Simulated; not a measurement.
# Mg₃ZnO₄: ab initio molecular dynamics

All numbers below come from DFT PBEsol, scalar-relativistic, plane waves, PAW. Settings: plane waves to 420 eV, k-mesh 2×2×2 (shifted by 0.5, 0.5, 0.5 steps), Fermi–Dirac smearing 0.039 eV. The mesh is coarse. No spin polarisation.

16 atoms, starting at 1.01 times the perfect crystal's volume (space group Cmmm, the cell as given, not relaxed at this level); Langevin thermostat at 450 K (friction 0.005 fs⁻¹), fixed cell; 89 steps of 1 fs. The run is short and not equilibrated.

First frame:

```
CELL_PARAMETERS angstrom
6.06609 0.00000 0.00000
3.03305 4.29092 -3.03814
3.03305 4.29092 3.03814
ATOMIC_POSITIONS crystal
Mg 0.50000 0.00000 0.00000
Mg 0.50000 0.50000 0.50000
Mg 0.00000 0.00000 0.50000
Mg 0.00000 0.50000 0.00000
Mg 0.50000 0.50000 0.00000
Mg 0.50000 0.00000 0.50000
Zn 0.00000 0.00000 0.00000
Zn 0.00000 0.50000 0.50000
O 0.25318 0.24682 0.24682
O 0.25318 0.74682 0.74682
O 0.74407 0.75000 0.25000
O 0.74407 0.25000 0.75000
O 0.25593 0.75000 0.25000
O 0.25593 0.25000 0.75000
O 0.74682 0.75318 0.75318
O 0.74682 0.25318 0.25318
```

```yaml
Mean_temperature_over_the_second_half: 286 K
Mean_pressure_over_the_second_half_kinetic_part_included: -4.7 GPa
Mean_potential_energy_above_the_perfect_crystal_as_given_at_volume_ratio_1;_besides_heat_the_difference_comes_from_the_crystal's_own_forces_of_up_to_0.16_eV/Å_and_pressure_of_-5.5_GPa;_its_own_run_had_another_smearing_without_effect_beside_its_gap: 38 meV/atom
Mean-square_drift_of_Mg_from_first_to_last_step_mean_shift_of_all_atoms_removed: 0.01 Å²
Mean-square_drift_of_O_from_first_to_last_step_mean_shift_of_all_atoms_removed: 0.01 Å²
Mean-square_drift_of_Zn_from_first_to_last_step_mean_shift_of_all_atoms_removed: 0.01 Å²
```

Pair distribution functions g(r), second half of the run, up to half the cell's height:

| r (Å) | Mg-O | O-Zn |
| --- | --- | --- |
| 1.85 | 0.0 | 0.0 |
| 1.95 | 1.2 | 0.0 |
| 2.05 | 5.4 | 4.6 |
| 2.15 | 10.2 | 10.3 |
| 2.25 | 3.2 | 4.0 |
| 2.35 | 0.7 | 1.2 |

Along the run (potential energy from its first value; pressure with the kinetic part):

```csv
t (fs),T (K),ΔE_pot (meV/atom),P (GPa)
0.0,422,0.0,-6.3
3.0,416,1.6,-6.2
6.0,382,6.5,-6.0
9.0,313,13.9,-5.7
12.0,259,22.4,-5.2
15.0,222,31.2,-4.7
18.0,168,39.4,-4.3
21.0,136,45.7,-3.9
24.0,112,48.9,-3.7
27.0,109,48.6,-3.6
30.0,137,46.1,-3.6
33.0,178,41.6,-3.8
36.0,232,36.8,-4.0
39.0,285,32.0,-4.3
42.0,332,28.4,-4.5
45.0,347,26.3,-4.8
48.0,346,26.3,-5.0
51.0,326,28.2,-5.1
54.0,321,30.6,-5.1
57.0,281,33.4,-5.1
60.0,252,35.4,-5.0
63.0,266,36.3,-4.9
66.0,287,35.3,-4.8
69.0,306,34.3,-4.6
72.0,289,33.6,-4.6
75.0,293,33.8,-4.5
78.0,272,35.1,-4.4
81.0,244,37.2,-4.3
84.0,233,38.6,-4.2
87.0,240,38.0,-4.2
```

Wall time of the runs with 16 atoms in the input: PBEsol single point, 1.1 s; PBEsol dynamics run, 61 s. They ran on 4 threads (processor not recorded). Launch command: `dft run input.yaml --threads 4 --pin off --max-ram 5120MiB --backend cpu --events-out ev --progress --plain --runs-dir out`. This isn't a like-for-like benchmark. The program was a development build.
